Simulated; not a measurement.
## How much do the gradients of BaSc2O4 depend on the method?

Cell: a measured structure from the Crystallography Open Database (COD), its atoms then relaxed with PBE in this cell.

```cif
data_BaSc2O4
_symmetry_space_group_name_H-M 'C2/c'
_symmetry_Int_Tables_number 15
_cell_length_a 9.8400
_cell_length_b 5.8100
_cell_length_c 20.6500
_cell_angle_alpha 90.000
_cell_angle_beta 90.000
_cell_angle_gamma 90.000
loop_
_atom_site_label
_atom_site_type_symbol
_atom_site_symmetry_multiplicity
_atom_site_Wyckoff_symbol
_atom_site_fract_x
_atom_site_fract_y
_atom_site_fract_z
Ba1 Ba 4 e 0.5000 0.6127 0.2500
Ba3 Ba 8 f 0.3345 0.1127 0.1380
Sc7 Sc 8 f 0.6684 0.1136 0.1951
Sc11 Sc 8 f 0.6636 0.1230 0.0529
Sc15 Sc 8 f 0.5021 0.6190 0.0701
O19 O 4 e 0.5000 0.0755 0.2500
O21 O 8 f 0.7652 0.8738 0.2487
O25 O 8 f 0.5666 0.3414 0.1235
O29 O 8 f 0.6083 0.8595 0.1194
O33 O 8 f 0.8305 0.1544 0.1245
O37 O 8 f 0.1530 0.9479 0.0032
O41 O 4 b 0.5000 0.0000 0.0000
```

One atom of each set is listed; the run and its k-mesh use a cell of 42 atoms with edges of 5.71, 5.71, 20.65 Å.

First run. All values are calculated (DFT, PBE, plane waves and PAW, scalar-relativistic, 420 eV cutoff, Γ-centred 5×5×2 k-points, Fermi–Dirac smearing 0.02 eV), not measured.

```tsv
site	V_zz (10²¹ V/m²)	η
Ba1	14.23	0.04
Ba3	11.14	0.07
Sc7	-1.93	0.04
Sc11	2.78	0.19
Sc15	3.42	0.44
O19	-1.84	0.49
O21	-1.49	0.50
O25	-1.36	0.48
O29	1.26	0.86
O33	0.83	0.68
O37	-1.49	0.83
O41	-2.31	0.35
```

Second run. The same atoms and settings, except that the functional is r2SCAN and the cutoff is 500 eV.

(1) What does the second run give?

Results:

(1) 

```csv
site,V_zz,η,change of V_zz
Ba1,14.84,0.04,+0.61
Ba3,11.66,0.06,+0.52
Sc7,-1.92,0.05,+0.01
Sc11,2.73,0.19,-0.05
Sc15,3.48,0.43,+0.06
O19,-1.88,0.51,-0.04
O21,-1.51,0.53,-0.02
O25,-1.49,0.53,-0.13
O29,1.43,0.82,+0.17
O33,0.92,0.63,+0.09
O37,-1.71,0.64,-0.22
O41,-2.49,0.31,-0.18
```

The largest change of V_zz is on Ba1, from 14.23 to 14.84. In per cent, |V_zz| changes by +4 to +5 on Ba, -2 to +2 on Sc, +1 to +15 on O (all sites that start above 0.5). Where |V_zz| stays above 0.1, η moves most on O37, from 0.83 to 0.64.

Without spin–orbit coupling (the program notes it for Ba) the gradients can shift by some per cent, and by up to a factor of two, as the program warns.

Timing: of two timed runs behind this (inputs of 42 atoms), the shorter needed 2.5 min of wall time and the longer 7.5 min, on 4 threads of Arm Neoverse V1. Launch command: `dft run input.yaml --threads 4 --pin off --max-ram 8192MiB --backend cpu --events-out ev --progress --plain --runs-dir out`. The hosts were shared with other jobs. The program was a development build.
